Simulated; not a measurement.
What a change of settings does to a run on InRh

Structure from Materials Project entry mp-899 (possibly hypothetical), not relaxed further. The listed cell was then made from it by scaling, straining or moving an atom.

First run: DFT, r2SCAN, PAW with the program's default frozen-core files, scalar-relativistic.

Command: `dft run input.yaml --threads 1 --pin off --max-ram 2048MiB --backend cpu --events-out ev --progress --plain --runs-dir out` The run took about 8.3 s on 1 thread of a shared machine.

```yaml
crystal:
  lattice:
    - [3.20967535, 0.064193507, 0.064193507]
    - [0.064193507, 3.20967535, 0.064193507]
    - [0.064193507, 0.064193507, 3.20967535]
  atoms:
    - { symbol: In, position: [0.0, 0.0, 0.0] }
    - { symbol: Rh, position: [0.5, 0.5, 0.5] }
kpoints:
  mp_grid: { grid: [11, 11, 11] }
scf:
  occupations: { method: fermi_dirac, width: 0.03 }
hamiltonian:
  xc: r2scan
  pseudopotentials: { kind: paw }
output:
  forces: true
  stress: true
  eigenvalues: true
  efg: { contact_densities: true }
```

Result: converged; pressure 0.01 GPa; no gap on the k mesh; 6 SCF iterations.

No spin–orbit coupling, which matters for the heavy atoms here.

The input is then changed:

```diff
@@ -12,5 +12,5 @@
   occupations: { method: fermi_dirac, width: 0.03 }
 hamiltonian:
-  xc: r2scan
+  xc: rpbe
   pseudopotentials: { kind: paw }
 output:
```

(1) Predict the outcome of the changed run.

Answers

(1) It converged; pressure 8.70 GPa; no gap on the k mesh; 6 SCF iterations.
